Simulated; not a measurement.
A run of the program is set up as follows.

input.yaml

```yaml
crystal:
  lattice:
    - [3.67, 0.0, 0.0]
    - [0.0, 3.67, 0.0]
    - [0.0, 0.0, 3.67]
  atoms:
    - { symbol: Ta, position: [0.0, 0.0, 0.0] }
    - { symbol: Co, position: [0.5, 0.5, 0.0] }
    - { symbol: Co, position: [0.5, 0.0, 0.5] }
    - { symbol: Co, position: [0.0, 0.5, 0.5] }
hamiltonian:
  xc: pbesol
  pseudopotentials: { kind: paw }
magnetization:
  spin_polarized: true
  initial_magnetization: 0.0
  spin_locking: { lock_magnetization: hard }
kpoints:
  mp_grid: { grid: [6, 6, 6] }
scf:
  occupations: { method: fermi_dirac, width: 0.05 }
  lower_state_search: "off"
output:
  forces: true
  stress: true
  eigenvalues: true
```

Potentials or basis: built-in PAW.

Launch:

```bash
$ dft run input.yaml --threads 2 --pin off --max-ram 5632MiB --backend cpu --events-out ev --progress --plain --runs-dir out
```

What does it give for the pressure?

-15.7 GPa.

Caveat: the total moment is fixed, so each spin has its own Fermi level; the PAW data sets come from PBE, with cores solved anew for the run's functional, which leaves a small shift of forces and pressure; the thresholds are loose for stress. Spin-orbit coupling is left out, which matters for the levels of Ta.

Timing: the PBEsol single point behind this (4 atoms in its input) took 0.94 s of wall time on 2 threads of Intel Xeon 6975P-C (Granite Rapids), with a peak memory of 0.38 GiB. The host was shared, and the program was a development build.
